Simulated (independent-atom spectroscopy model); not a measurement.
Model calculation of the refractive index n = 1 − δ + i β from Henke atomic scattering factors, independent atoms; the tables cover 30 eV to 30 keV.

The intended calculation: As₂Pt, density 10.787 g/cm³, photon energy 12398.4 eV.

Problem. This was typed. What does the program do?

```yaml
formula: As2Pt
density: 10.787   # g/cm3
photon_energy: 5   # eV
```

Solution. It refuses the input: photon energy outside the tables. The typed 5 eV is below 30 eV. The sound input gives δ = 1.114e-05 and β = 1.395e-06.
